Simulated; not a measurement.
# V (Im-3m): further runs

One crystal, V, is run at these levels: LDA; tasks: single point, equation of state.

All numbers are computed with an electronic-structure code; they aren't measurements. Logs are shortened: lines on timing, memory, paths and dates and some standing lists are left out, and cuts for length are marked.

**1. Starting point**

Symmetry: Im-3m, No. 229, cubic system. Conventional cell: a = 3.029 Å, b = 3.029 Å, c = 3.029 Å, α = 90.00°, β = 90.00°, γ = 90.00°. V (site symmetry m-3m) has 8 V at 2.62 Å as nearest neighbours.

**2. Single point, LDA, collinear spin, ferromagnetic start, 13.06 Å³/atom (volume scaled by 0.94)**

Contents of input.yaml:

```yaml
crystal:
  lattice:
    - [-1.4834362237, 1.4834362237, 1.4834362237]
    - [1.4834362237, -1.4834362237, 1.4834362237]
    - [1.4834362237, 1.4834362237, -1.4834362237]
  atoms:
    - { symbol: V, position: [0.0, 0.0, 0.0], spin: 2.0 }
hamiltonian:
  xc: lda
  pseudopotentials: { kind: paw }
magnetization:
  spin_polarized: true
kpoints:
  mp_grid: { grid: [12, 12, 12] }
scf:
  occupations: { method: fermi_dirac, width: 0.05 }
output:
  forces: true
  stress: true
  eigenvalues: true
```

Potentials or basis: built-in PAW.

Run with:

```bash
> dft run input.yaml --threads 2 --pin off --max-ram 5632MiB --backend cpu --events-out ev --progress --plain --runs-dir out
```

The program printed:

```text
Warning: RAYON_NUM_THREADS=2 ignored (pool sized by the plan → 2); use --threads N
Engine: dft, x86_64-unknown-linux-gnu
Pseudopotentials: kind: paw
Pseudopotential: V, paw, valence charge 13, recommended cutoff 420 eV (normal), V.paw
Functional definition: SPW92
  exchange = slater_x
  correlation = pw_c
Crystal: 1 atoms, lattice volume = 13.058 Å³
Basis set: ecut = 420 eV, 249 PW (Γ)
Bands: 12, of which v1, the nominal top of the filled ones, is band 7 counted from 1 (6 counted from 0)
Symmetry: 48 space group operations
Space group: Im-3m (ITA 229), of the structure as read, at distance tolerance 2.4e-5 Å
Magnetic group: BNS 229.140 (UNI 1642), of the structure as read, at distance tolerance 2.4e-5 Å
k-points: 72 of 1728
Non-local potential: V, projectors of the file, l = 0: 3, l = 1: 2, l = 2: 3, l = 3: 1
PAW form: soft (Blöchl's): semilocal exchange-correlation on the pseudo side does not see the compensation charge
PAW frozen core: V, regenerated for the run's functional, and the local potential with it (the file was generated under x = pbe(κ = 0.804, μ = 0.2195149727645171), c = pbe(β = 0.06672455060314922))
PAW one-centre angular grid: V, 590 points (default); XC on 64 Gauss nodes
Initial density: superposition of atomic densities (chi_scale 0.1, normalization cell)
Starting moments: Σ|m| = 2 μB on 1 of 1 site
Initial wavefunctions: pseudopotential atomic-orbital guess
Functional: x = slater, c = lda
SCF iter   1: F=—  HF=-2861.665521 eV  |F-HF|=—  |Δ(HF+E_count)|=         —  Δρ=1.92e-1 (↑1.92e-1 ↓8.79e-2)  dr2=1.81e0  dr2_m=2.21e0  M=0.303 μB ∫|m|=0.303 μB  β_m=0.30  ethr=3.10e-3  ⟨swp⟩=4.2  Hψ=8116  notcnv=0
Mixer restart at iter 1: flushing history
preconditioner: auto → none  [metal: Δε(μ)=0.030 eV  Ē_g=9.337 eV  σ=0.050 eV  W_gap=0.15  n_scr=0 (ndim 8)  ℏωp=23.0 eV  f_vac=0.000  D(μ)=1.27/eV (n_scr^D=12)]
SCF iter   2: F=—  HF=-2860.279481 eV  |F-HF|=—  |Δ(HF+E_count)|=    1.39e0  Δρ=1.01e-1 (↑1.01e-1 ↓8.52e-2)  dr2=7.83e-2  dr2_m=1.02e0  M=0.320 μB ∫|m|=0.320 μB  β_m=0.45  ethr=3.10e-3  ⟨swp⟩=2.9  Hψ=4429  notcnv=0  defer=145
SCF iter   3: F=—  HF=-2860.325465 eV  |F-HF|=—  |Δ(HF+E_count)|=   4.60e-2  Δρ=3.89e-2 (↑3.67e-2 ↓3.89e-2)  dr2=1.36e-3  dr2_m=1.70e-1  M=0.255 μB ∫|m|=0.255 μB  β_m=0.59  ethr=6.02e-4  ⟨swp⟩=2.1  Hψ=2485  notcnv=0  defer=145
SCF iter   4: F=—  HF=-2860.442142 eV  |F-HF|=—  |Δ(HF+E_count)|=   1.17e-1  Δρ=6.40e-3 (↑5.00e-3 ↓6.40e-3)  dr2=3.05e-3  dr2_m=3.11e-3  M=0.126 μB ∫|m|=0.126 μB  β_m=0.79  ethr=1.05e-5  ⟨swp⟩=2.0  Hψ=3247  notcnv=0  defer=145
SCF iter   5: F=—  HF=-2860.445255 eV  |F-HF|=—  |Δ(HF+E_count)|=   3.11e-3  Δρ=1.13e-3 (↑1.13e-3 ↓1.06e-3)  dr2=3.70e-4  dr2_m=4.89e-5  M=0.035 μB ∫|m|=0.035 μB  β_m=0.90  ethr=1.05e-5  ⟨swp⟩=2.2  Hψ=3084  notcnv=0  defer=144
SCF iter   6: F=—  HF=-2860.446080 eV  |F-HF|=—  |Δ(HF+E_count)|=   8.24e-4  Δρ=1.31e-3 (↑1.31e-3 ↓6.39e-4)  dr2=1.19e-4  dr2_m=9.62e-5  M=0.026 μB ∫|m|=0.026 μB  β_m=0.95  ethr=2.85e-6  ⟨swp⟩=1.8  Hψ=2076  notcnv=0  defer=143
SCF iter   7: F=—  HF=-2860.446149 eV  |F-HF|=—  |Δ(HF+E_count)|=   6.99e-5  Δρ=3.57e-4 (↑3.57e-4 ↓2.60e-4)  dr2=2.16e-6  dr2_m=1.11e-5  M=0.007 μB ∫|m|=0.007 μB  β_m=0.97  ethr=9.14e-7  ⟨swp⟩=2.4  Hψ=2358  notcnv=0  defer=143
SCF iter   8: F=—  HF=-2860.446152 eV  |F-HF|=—  |Δ(HF+E_count)|=   3.07e-6  Δρ=9.37e-5 (↑9.37e-5 ↓4.53e-5)  dr2=5.78e-7  dr2_m=5.02e-7  M=0.002 μB ∫|m|=0.002 μB  β_m=0.99  ethr=1.66e-8  ⟨swp⟩=1.9  Hψ=2095  notcnv=0  defer=143
SCF iter   9: F=—  HF=-2860.446153 eV  |F-HF|=—  |Δ(HF+E_count)|=   3.01e-7  Δρ=1.60e-5 (↑1.60e-5 ↓1.26e-5)  dr2=2.73e-9  dr2_m=2.43e-8  M=0.000 μB ∫|m|=0.000 μB  β_m=0.98  ethr=4.45e-9  ⟨swp⟩=2.5  Hψ=2383  notcnv=0  defer=143
SCF iter  10: F=—  HF=-2860.446153 eV  |F-HF|=—  |Δ(HF+E_count)|=   3.19e-9  Δρ=2.42e-6 (↑2.42e-6 ↓1.12e-6)  dr2=3.59e-10  dr2_m=3.32e-10  M=0.000 μB ∫|m|=0.000 μB  β_m=0.93  ethr=2.10e-11  ⟨swp⟩=2.3  Hψ=2324  notcnv=0  defer=143
SCF iter  11: F=—  HF=-2860.446153 eV  |F-HF|=—  |Δ(HF+E_count)|=  1.30e-10  Δρ=6.63e-8 (↑6.63e-8 ↓5.75e-8)  dr2=1.71e-12  dr2_m=2.51e-14  M=-0.000 μB ∫|m|=0.000 μB  β_m=0.97  ethr=2.76e-12  ⟨swp⟩=2.6  Hψ=2495  notcnv=0  defer=143
SCF iter  12: F=-2860.446153 eV  HF=-2860.446153 eV  |F-HF|=0.00e0  |Δ(HF+E_count)|=  9.09e-13  Δρ=3.36e-8 (↑3.36e-8 ↓2.10e-8)  dr2=3.04e-13  dr2_m=2.05e-14  M=-0.000 μB ∫|m|=0.000 μB  ethr=1.00e-12  ⟨swp⟩=4.4  Hψ=5785  notcnv=0
SCF 1 converged in 12 iterations: F = -2860.446153 eV  dr2 = 3.04e-13
WARN: the starting moments were not kept: the SCF closed with an absolute magnetisation of 9.9e-7 μB, where they sum to 2 μB in size (1 site). That is at most 0.1 of that sum. Measured as dr2_m measures the in/out step, that magnetisation stands 4.3e-13 eV from none, at or under the dr2_threshold of 1.0e-7 eV: it is no larger than a step whose dr2_m would equal this threshold. The system may hold no moment; this SCF shows only that its start led to no more than that. To try another start: raise the starting moments (crystal.atoms[].spin, magnetization.per_species, magnetization.initial_magnetization, or on a non-collinear deck that types none of these the spinor_matrix: blocks that start its atoms; where the total moment is fixed, keep their sum and leave initial_magnetization as it is; typed ones take the place of any that the run laid by itself, positive ones on a crystal's lanthanoids without a Hubbard term where scf.initial_density.shell_occupations: [] is typed) or, if the notice of its spin-set hold's release reads "site moments contracting" or "site moments show no strong build", lengthen the hold (scf.mixing.spin_hold: { on: { confirm: 4 } }). Each may lead to a state that holds a moment. A second SCF, from the converged charge density, with the starting moments and any scf.initial_density.shell_occupations laid on it anew, would have followed, and was not run: the deck does not ask for one (magnetization.retry_lost_moments is false, the default). To let it run, set magnetization.retry_lost_moments: true and run the deck again, where that key's refused combinations let it; where memory then withholds it, that run's warning says so.
SCF converged after 12 iterations
Magnetization: -0.0000 μB (6.5000 up, 6.5000 down)
Absolute magnetization: 0.0000 μB (∫|ρ↑−ρ↓|, with the PAW one-centre terms)
Spin contamination: 0.0000 ħ² per cell (⟨S²⟩ above its minimum at these occupations)
Per-site moments (μB) at R_I (Å): [(-7.347270704603509e-7, 1.0598721000600606)]
Free energy (F): -2860.446153 eV
Harris-Foulkes:  -2860.446153 eV  (|F-HF|=0.00e0)
Internal energy: -2860.428287 eV  (E = F + TS)
E sigma→0 (E₀):  -2860.437220 eV
Entropy (-TS):   -0.017866 eV (-17.866 meV/atom)
Fermi energy:    16.799597 eV
--- Per-component energies (eV) ---
  E_band       = -137.573568
  E_kinetic    = 337.125438
  E_local      = -876.862866  (includes V_loc(G=0)·N_el)
  E_nonlocal   = -40.556541
  E_hartree    = 403.474206
  E_xc         = -129.650107
  E_vxc        = -165.295849  (∫ρ·V_xc dr)
  E_paw        = -1061.786897  (= ΣΔE_a)
  E_vpaw       = -198.932371  (= ΣTr[D̂ρ^β])
  E_aug_tail   = 0.000233  (compensation charges beyond the density's cutoff)
  E_ewald      = -1492.517902
  E_core_change = 0.346150  (= ΣΔE_core)
  E_smearing   = -0.017866  (= −TS)
  E_closure    = -0.000000  (closes the sum)
  Σ components = -2860.446153   (vs F -2860.446153, Δ=0.00e0)
--- Forces (eV/Å), atoms counted from 1 ---
  atom   1  V      0.00000000    -0.00000000     0.00000000
  max |Σ_I F_I| component: 2.63e-31 eV/Å
--- Stress (GPa, compression-positive) ---
       -8.274221      -0.000000      -0.000000
       -0.000000      -8.274221      -0.000000
       -0.000000      -0.000000      -8.274221
  P = ⅓ Tr σ = -8.2742 GPa (-82.742 kbar)
--- Band table (eV; the first three rows and the last of 144) ---
  k-point 0 ↑: bands = ["-46.2377", "-19.7919", "-19.7919", "-19.7919", "10.2101", "17.2037", "17.2037", "17.2037", "19.2819", "19.2819", "37.6628", "37.6628"]
  k-point 1 ↑: bands = ["-46.2223", "-19.8636", "-19.8136", "-19.7925", "10.4972", "17.0802", "17.1748", "17.4139", "19.1455", "19.2908", "37.1721", "37.6041"]
  k-point 2 ↑: bands = ["-46.1801", "-20.0567", "-19.8726", "-19.7940", "11.2979", "16.7565", "17.0175", "18.0146", "18.9375", "19.3260", "35.6858", "37.0356"]
  k-point 71 ↓: bands = ["-45.8450", "-20.4852", "-20.4852", "-20.4852", "13.6455", "13.6455", "20.7011", "20.7011", "20.7011", "27.3139", "27.3139", "27.3139"]
```

It took 1.6 s on 2 threads of AMD EPYC 7R13 (Zen 3), shared host; peak memory 0.32 GiB.

What came out:

| Item | Value |
| --- | --- |
| Free energy | -2860.4462 eV |
| Pressure | -8.3 GPa |
| Band gap on the k mesh | none (metal or under the smearing width) |
| Net moment | 0.00 μB per cell |
| Absolute moment | 0.00 μB per cell |

Caveat: the PAW data sets come from PBE, with cores solved anew for the run's functional, which leaves a small shift of forces and pressure; the starting moments weren't kept.

**3. Single point, LDA, collinear spin, ferromagnetic start, 13.34 Å³/atom (volume scaled by 0.96)**

Edit input.yaml of step 2 so:

```diff
@@ -2,5 +2,5 @@
   lattice:
-    - [-1.4834362237, 1.4834362237, 1.4834362237]
-    - [1.4834362237, -1.4834362237, 1.4834362237]
-    - [1.4834362237, 1.4834362237, -1.4834362237]
+    - [-1.4938833019, 1.4938833019, 1.4938833019]
+    - [1.4938833019, -1.4938833019, 1.4938833019]
+    - [1.4938833019, 1.4938833019, -1.4938833019]
   atoms:
```

Potentials or basis: built-in PAW.

Run with:

```bash
> dft run input.yaml --threads 2 --pin off --max-ram 5632MiB --backend cpu --events-out ev --progress --plain --runs-dir out
```

It took 1.4 s on 2 threads of AMD EPYC 7R13 (Zen 3), shared host; peak memory 0.31 GiB.

It converged, with:

* Free energy: -2860.4287 eV
* Pressure: -11.8 GPa
* Band gap on the k mesh: none (metal or under the smearing width)
* Net moment: 0.00 μB per cell
* Absolute moment: 0.00 μB per cell

Caveat: the PAW data sets come from PBE, with cores solved anew for the run's functional, which leaves a small shift of forces and pressure; the starting moments weren't kept.

**4. Single point, LDA, collinear spin, ferromagnetic start, 13.61 Å³/atom (volume scaled by 0.98)**

Edit input.yaml of step 3 so:

```diff
@@ -2,5 +2,5 @@
   lattice:
-    - [-1.4938833019, 1.4938833019, 1.4938833019]
-    - [1.4938833019, -1.4938833019, 1.4938833019]
-    - [1.4938833019, 1.4938833019, -1.4938833019]
+    - [-1.5041862709, 1.5041862709, 1.5041862709]
+    - [1.5041862709, -1.5041862709, 1.5041862709]
+    - [1.5041862709, 1.5041862709, -1.5041862709]
   atoms:
```

Run with:

```bash
> dft run input.yaml --threads 2 --pin off --max-ram 5632MiB --backend cpu --events-out ev --progress --plain --runs-dir out
```

Wall time 1.3 s (2 threads of AMD EPYC 7R13 (Zen 3), shared host); peak memory 0.33 GiB.

The run converged. Its results:

```
Free energy            : -2860.4056 eV
Pressure               : -14.9 GPa
Band gap on the k mesh : none (metal or under the smearing width)
Net moment             : 0.00 μB per cell
Absolute moment        : 0.00 μB per cell
```

Caveat: the PAW data sets come from PBE, with cores solved anew for the run's functional, which leaves a small shift of forces and pressure; the starting moments weren't kept.

**5. Single point, LDA, collinear spin, ferromagnetic start, 13.89 Å³/atom**

Edit input.yaml of step 4 so:

```diff
@@ -2,5 +2,5 @@
   lattice:
-    - [-1.5041862709, 1.5041862709, 1.5041862709]
-    - [1.5041862709, -1.5041862709, 1.5041862709]
-    - [1.5041862709, 1.5041862709, -1.5041862709]
+    - [-1.51435, 1.51435, 1.51435]
+    - [1.51435, -1.51435, 1.51435]
+    - [1.51435, 1.51435, -1.51435]
   atoms:
```

Run with:

```bash
> dft run input.yaml --threads 2 --pin off --max-ram 5632MiB --backend cpu --events-out ev --progress --plain --runs-dir out
```

Run time: 2 s. Hardware: 2 threads of AMD EPYC 7R13 (Zen 3), shared host; peak memory 0.32 GiB.

Results (log left out):

```
Free energy            : -2860.3772 eV
Pressure               : -17.8 GPa
Band gap on the k mesh : none (metal or under the smearing width)
Net moment             : 0.00 μB per cell
Absolute moment        : 0.00 μB per cell
```

Caveat: the PAW data sets come from PBE, with cores solved anew for the run's functional, which leaves a small shift of forces and pressure; the starting moments weren't kept.

**6. Single point, LDA, collinear spin, ferromagnetic start, 14.17 Å³/atom (volume scaled by 1.02)**

Edit input.yaml of step 5 so:

```diff
@@ -2,5 +2,5 @@
   lattice:
-    - [-1.51435, 1.51435, 1.51435]
-    - [1.51435, -1.51435, 1.51435]
-    - [1.51435, 1.51435, -1.51435]
+    - [-1.5243791002, 1.5243791002, 1.5243791002]
+    - [1.5243791002, -1.5243791002, 1.5243791002]
+    - [1.5243791002, 1.5243791002, -1.5243791002]
   atoms:
```

Potentials or basis: built-in PAW.

Run with:

```bash
> dft run input.yaml --threads 2 --pin off --max-ram 5632MiB --backend cpu --events-out ev --progress --plain --runs-dir out
```

It took 1.5 s on 2 threads of AMD EPYC 7R13 (Zen 3), shared host; peak memory 0.33 GiB.

Results (log left out):

```yaml
Free_energy: -2860.3441 eV
Pressure: -20.4 GPa
Band_gap_on_the_k_mesh: none (metal or under the smearing width)
Net_moment: 0.00 μB per cell
Absolute_moment: 0.00 μB per cell
```

Caveat: the PAW data sets come from PBE, with cores solved anew for the run's functional, which leaves a small shift of forces and pressure; the starting moments weren't kept.

**7. Single point, LDA, collinear spin, ferromagnetic start, 14.45 Å³/atom (volume scaled by 1.04)**

Edit input.yaml of step 6 so:

```diff
@@ -2,5 +2,5 @@
   lattice:
-    - [-1.5243791002, 1.5243791002, 1.5243791002]
-    - [1.5243791002, -1.5243791002, 1.5243791002]
-    - [1.5243791002, 1.5243791002, -1.5243791002]
+    - [-1.5342779432, 1.5342779432, 1.5342779432]
+    - [1.5342779432, -1.5342779432, 1.5342779432]
+    - [1.5342779432, 1.5342779432, -1.5342779432]
   atoms:
```

Run with:

```bash
> dft run input.yaml --threads 2 --pin off --max-ram 5632MiB --backend cpu --events-out ev --progress --plain --runs-dir out
```

It took 1.7 s on 2 threads of AMD EPYC 7R13 (Zen 3), shared host; peak memory 0.34 GiB.

It converged, with:

```
Free energy            : -2860.3067 eV
Pressure               : -22.7 GPa
Band gap on the k mesh : none (metal or under the smearing width)
Net moment             : 0.00 μB per cell
Absolute moment        : 0.00 μB per cell
```

Caveat: the PAW data sets come from PBE, with cores solved anew for the run's functional, which leaves a small shift of forces and pressure; the starting moments weren't kept.

**8. Single point, LDA, collinear spin, ferromagnetic start, 14.72 Å³/atom (volume scaled by 1.06)**

Edit input.yaml of step 7 so:

```diff
@@ -2,5 +2,5 @@
   lattice:
-    - [-1.5342779432, 1.5342779432, 1.5342779432]
-    - [1.5342779432, -1.5342779432, 1.5342779432]
-    - [1.5342779432, 1.5342779432, -1.5342779432]
+    - [-1.5440506776, 1.5440506776, 1.5440506776]
+    - [1.5440506776, -1.5440506776, 1.5440506776]
+    - [1.5440506776, 1.5440506776, -1.5440506776]
   atoms:
```

Run with:

```bash
> dft run input.yaml --threads 2 --pin off --max-ram 5632MiB --backend cpu --events-out ev --progress --plain --runs-dir out
```

Wall time 1.7 s (2 threads of AMD EPYC 7R13 (Zen 3), shared host); peak memory 0.33 GiB.

It converged, with:

```yaml
Free_energy: -2860.2655 eV
Pressure: -24.8 GPa
Band_gap_on_the_k_mesh: none (metal or under the smearing width)
Net_moment: 0.00 μB per cell
Absolute_moment: 0.00 μB per cell
```

Caveat: the PAW data sets come from PBE, with cores solved anew for the run's functional, which leaves a small shift of forces and pressure; the starting moments weren't kept.

**9. Equation of state, LDA, collinear spin, ferromagnetic start**

Potentials or basis: built-in PAW.

This step only gathers the single runs of the series.

Results:

- Equilibrium volume: 12.50 Å³/atom (rough: see the caveat)
- Bulk modulus: 203 GPa (rough)

Energy against volume, from the lowest point:
```
volume (Å³/atom)  energy (meV/atom)
          13.058               0.00
          13.336              17.42
          13.613              40.60
          13.891              68.99
          14.169             102.09
          14.447             139.45
          14.725             180.64
```

Caveat: the minimum lies near or beyond the end of the volumes run.
